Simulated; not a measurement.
MgTePb2O6: reading a single point

```
O Pb Te Mg
1.0
     0.00000    4.02362    4.02362
     4.02362    0.00000    4.02362
     4.02362    4.02362    0.00000
O Pb Te Mg
6 2 1 1
Direct
  0.73930 0.26070 0.26070
  0.26070 0.73930 0.26070
  0.26070 0.73930 0.73930
  0.73930 0.26070 0.73930
  0.26070 0.26070 0.73930
  0.73930 0.73930 0.26070
  0.25000 0.25000 0.25000
  0.75000 0.75000 0.75000
  0.50000 0.50000 0.50000
  0.00000 0.00000 0.00000
```

Method: PBE, no spin polarisation; PAW, plane waves to 420 eV, 6×6×6 Γ-centred mesh, gaussian occupations (width 0.0104 eV), atoms fixed.

Task: Which atom feels the largest force, and which way?

Result: The largest is on O6 (and as large on other atoms): 0.53 eV/Å, components (0.00, 0.00, 0.53). It makes 180° with the line to a nearest neighbour, Te9 at 1.93 Å, pointing away from it.

Task: Is the cell too large or too small?

Result: The pressure is 2.7 GPa (compression positive), so with the atoms held at these fractions the cell would first expand.

Task: What is the character of the valence top and the conduction bottom?

Result: Within 0.7 eV of the edges, the states project mainly on O p (91 %) below the gap and on O p (34 %) and Te s (28 %) above it.

Task: Is there a gap, and of what kind?

Result: The gap is 2.61 eV, indirect (the least direct gap found is 2.65 eV).

Task: Is it stable against the elements?

Result: -1.41 eV an atom against the elements' usual phases (free molecules for gases, crystals otherwise, with no correction for O₂ or N₂), so it is bound against them; other compounds may still compete. Relaxing would lower it.

Task: Describe some of the short contacts.

Result: O–Te at 1.93 Å: least valence density 0.96 e/Å³ and ELF 0.39 there. O–Mg at 2.10 Å: least valence density 0.23 e/Å³ and ELF 0.04 there, a closed-shell (ionic or weak) contact. Pb–O at 2.85 Å: least valence density 0.16 e/Å³ and ELF 0.10 there, a closed-shell (ionic or weak) contact. Both are smooth PAW fields, read partly inside the augmentation spheres.

Task: How is the charge shared?

Result: Bader charges in e: Mg +1.76, Te +3.31, Pb +1.38, O -1.30. In the mean Te gives up most and O takes most.

Origin: a database entry at a rescaled volume. Caveats: no spin-orbit coupling, which can shift this gap by tenths of an eV.

The run behind this (10 atoms in its input) took 71 s of wall time on one thread (processor not recorded). The program was a development build.
